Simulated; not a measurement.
VO2, space group P2/m, a run that restarts from a saved state

Program: the program's Python interface.

`vo2_restart.py`:
```python
"""Start a denser mesh for VO2 from a saved density."""

import dft as az
from ase import Atoms

atoms = Atoms(
    ["V", "V", "O", "O", "O", "O"],
    scaled_positions=[
        (0.0, 0.0, 0.0),
        (0.5, 0.5, 0.5),
        (0.761, 0.5, 0.206),
        (0.239, 0.5, 0.794),
        (0.726, 0.0, 0.704),
        (0.274, 0.0, 0.296),
    ],
    cell=[
        (4.506, 0.0, 0.0),
        (0.0, 2.899, 0.0),
        (-0.144218, 0.0, 4.614747),
    ],
    pbc=True,
)
atoms.set_initial_magnetic_moments([1.5, 1.5, 0.0, 0.0, 0.0, 0.0])
cell = az.Crystal.from_ase(atoms)

calculation = cell.calculation()
calculation = calculation.functional("pbe").basis(450)
calculation = calculation.occupations("fermi_dirac", width=0.1).spin("collinear")
calculation = calculation.hubbard("V", "d", u_eff=5.0)
coarse = calculation.kpoints(*(2, 4, 2)).checkpoint(write="vo2.run").run(threads=1).report
warm = calculation.kpoints(*(5, 8, 5)).checkpoint(read="vo2.run").run(threads=1).report
cold = calculation.kpoints(*(5, 8, 5)).run(threads=1).report
for label, r in (("coarse", coarse), ("fine, from the saved density", warm), ("fine, fresh start", cold)):
    print(f"{label:30s} F = {r['free_energy_ev']:.5f} eV  iterations {r['n_iterations']}")
```

Output of `python vo2_restart.py`:
```text
coarse                         F = -8089.75743 eV  iterations 26
fine, from the saved density   F = -8089.79411 eV  iterations 9
fine, fresh start              F = -8089.79411 eV  iterations 27
```

Notes:
- Total energies depend on the potentials; only differences at equal settings carry meaning. A total without «per atom» is that of the cell as typed.
- The magnetic order follows from the starting moments and needn't be the lowest.
- The structure is a deposited one; some such entries were measured under pressure or heat, so a shift against it needn't be the functional's error alone.
- Hardware and time: 7.8 min on 1 thread of Arm Neoverse V2, with other jobs on the host, peak memory 1.4 GiB.

(Lines on the test bed's own set-up are left out of the output.)
